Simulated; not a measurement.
## Pb: the effect of functional

Pb:

```
Pb
1.0
     3.01821   -1.73857    0.00000
     3.01821    1.73857    0.00000
    -2.10126    0.00000    6.05432
Pb
2
Direct
  0.90851 0.90851 0.72629
  0.09149 0.09149 0.27371
```

This isn't the form of Pb at room conditions, which is fcc.

The cell isn't the ideal one: volume scaled by 0.98.

Alike in all runs:

| Property | Result |
| --- | --- |
| Program | unnamed code |
| Task | single point |
| Potentials or basis | all-electron LAPW, scalar-relativistic |
| Basis error allowed | 0.001 eV/atom |
| k mesh | 9 × 9 × 5 |
| Occupations | fermi-dirac, width 0.05 eV |
| Spin | no spin polarisation |

Question: One run gave: pressure 0.5 GPa; largest force 0.12 eV/Å. Which functional did it use?
A. PBEsol
B. r2SCAN
C. LDA

Answer: B.

```tsv
functional	cutoff	pressure (GPa)	largest force (eV/Å)
LDA	178 eV (chosen from the basis error)	-2.4	0.14
PBEsol	177 eV (chosen from the basis error)	-1.0	0.10
r2SCAN	177 eV (chosen from the basis error)	0.5	0.12
```

Wall time of the runs with 2 atoms in the input: LDA single point, 24 s; PBEsol single point, 24 s; r2SCAN single point, 30 s. They ran on one thread of Intel Xeon Platinum 8488C (Sapphire Rapids). This isn't a like-for-like benchmark. The hosts were shared with other jobs. The program was a development build.
